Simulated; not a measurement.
Input for the program (plane-wave DFT, PAW):

```yaml
crystal:
  lattice:
    - [-0.0234899438, 2.3192404462, 2.3875178828]
    - [2.375303112, -0.003276546, 2.367304485]
    - [2.4166213208, 2.3403452572, -0.0445947548]
  atoms:
    - { symbol: Zr, position: [-0.0172794156, -0.0022330833, -0.0019010263] }
    - { symbol: H, position: [0.7435124366, 0.7619748052, 0.753303967] }
    - { symbol: H, position: [0.2737690544, 0.2402562027, 0.2485949839] }
basis:
  ecutwfc: 420
kpoints:
  mp_grid: { grid: [14, 14, 14] }
hamiltonian:
  xc: pbe
scf:
  occupations: { method: gaussian, width: 0.1 }
output:
  forces: true
  stress: true
  eigenvalues: true
```

It can be run as
```bash
dft run input.yaml --threads 1 --pin off --backend cpu --events-out ev --progress --plain --runs-dir out  # memory cap (--max-ram) not shown
```

Method: DFT PBE, scalar-relativistic, plane waves, PAW.

Abridged output:

```
Pseudopotentials: kind: paw
Pseudopotential: Zr, paw, valence charge 12, recommended cutoff 420 eV (normal)
Pseudopotential: H, paw, valence charge 1, recommended cutoff 420 eV (normal)
Functional definition: PBE
Crystal: 3 atoms, lattice volume = 26.935 Å³
Basis set: ecut = 420 eV, 535 PW (Γ), exchange–correlation on 48×48×48 points (8 copies of the dense FFT grid, shifted against one another)
Bands: 11, of which v1, the nominal top of the filled ones, is band 7 counted from 1 (6 counted from 0)
Symmetry: 1 space group operations
Space group: P1 (ITA 1), of the structure as read, at distance tolerance 3.0e-5 Å
k-points: 1376 of 2744 (time reversal used)
Initial density: superposition of atomic densities (neutral atoms: chi_scale 0, normalization atom), corrected by the library's trained network
Initial wavefunctions: pseudopotential atomic-orbital guess
Functional: x = pbe(κ = 0.804, μ = 0.21951497), c = pbe(β = 0.06672455)
SCF iter   1: F=—  HF=-4217.215768 eV  |F-HF|=—  |Δ(HF+E_count)|=         —  Δρ=3.30e-3  dr2=2.10e-3  ethr=1.77e-3  ⟨swp⟩=5.0  Hψ=80104  notcnv=0
SCF iter   2: F=—  HF=-4217.215809 eV  |F-HF|=—  |Δ(HF+E_count)|=   4.12e-5  Δρ=2.03e-3  dr2=8.97e-4  ethr=1.50e-5  ⟨swp⟩=1.6  Hψ=28610  notcnv=0
SCF iter   3: F=—  HF=-4217.215937 eV  |F-HF|=—  |Δ(HF+E_count)|=   1.28e-4  Δρ=2.54e-4  dr2=1.12e-5  ethr=6.41e-6  ⟨swp⟩=2.0  Hψ=17162  notcnv=0
SCF iter   4: F=—  HF=-4217.215941 eV  |F-HF|=—  |Δ(HF+E_count)|=   4.48e-6  Δρ=6.73e-5  dr2=1.05e-6  ethr=7.99e-8  ⟨swp⟩=2.1  Hψ=23386  notcnv=0
SCF iter   5: F=-4217.215942 eV  HF=-4217.215942 eV  |F-HF|=4.68e-8  |Δ(HF+E_count)|=   2.67e-7  Δρ=2.54e-5  dr2=7.53e-8  ethr=7.53e-9  ⟨swp⟩=2.0  Hψ=23738  notcnv=0
SCF iter   6: F=-4217.215942 eV  HF=-4217.215942 eV  |F-HF|=3.35e-9  |Δ(HF+E_count)|=   6.47e-8  Δρ=4.84e-6  dr2=2.29e-9  ethr=5.38e-10  ⟨swp⟩=2.1  Hψ=55380  notcnv=0
SCF 1 converged in 6 iterations: F = -4217.215942 eV  dr2 = 2.29e-9
SCF converged after 6 iterations
Free energy (F): -4217.215942 eV
Harris-Foulkes:  -4217.215942 eV  (|F-HF|=3.35e-9)
Internal energy: -4217.209712 eV  (E = F + TS)
E sigma→0 (E₀):  -4217.212827 eV
Entropy (-TS):   -0.006230 eV (-2.077 meV/atom)
Fermi energy:    13.272391 eV
--- Per-component energies (eV) ---
  E_band       = -103.131205
  E_kinetic    = 364.334327
  E_local      = -654.645893  (includes V_loc(G=0)·N_el)
  E_nonlocal   = 81.965104
  E_hartree    = 201.916739
  E_xc         = -181.836650
  E_vxc        = -217.188076  (∫ρ·V_xc dr)
  E_paw        = -2954.924594  (= ΣΔE_a)
  E_vpaw       = -81.427909  (= ΣTr[D̂ρ^β])
  E_aug_tail   = -0.002496  (compensation charges beyond the density's cutoff)
  E_ewald      = -1074.016250
  E_smearing   = -0.006230  (= −TS)
--- Forces (eV/Å), atoms counted from 1 ---
  atom   1  Zr     0.09574136     0.69145449     0.70078901
  atom   2  H     -0.35046376    -0.28329767    -0.28054457
  atom   3  H      0.25472270    -0.40815977    -0.42024916
--- Stress (GPa, compression-positive) ---
        5.705707      -0.320672      -0.717255
       -0.320672       3.940504       2.890674
       -0.717255       2.890674       5.481966
  P = ⅓ Tr σ = 5.0427 GPa (50.427 kbar)
--- Band table (eV; the first three rows and the last of 1376) ---
  k-point 0: bands = ["-35.9398", "-13.6995", "-13.6600", "-13.6578", "3.4915", "11.4871", "12.7334", "13.0590", "13.4531", "15.4161", "15.7855"]
  k-point 1: bands = ["-35.9358", "-13.7335", "-13.6655", "-13.6632", "3.6168", "10.8350", "12.9482", "13.1037", "14.1164", "15.3718", "15.7220"]
  k-point 2: bands = ["-35.9246", "-13.8336", "-13.6782", "-13.6748", "3.9705", "9.8957", "13.1608", "13.2308", "15.2878", "15.3660", "15.6793"]
  k-point 1375: bands = ["-35.8456", "-14.4189", "-13.8025", "-13.7503", "5.6288", "8.8902", "12.7702", "13.2810", "17.0236", "17.1036", "17.7944"]
```

The run converged.

Cost: the PBE single point behind this (3 atoms in its input) took 17 s of wall time on one thread (processor not recorded). The program was a development build.
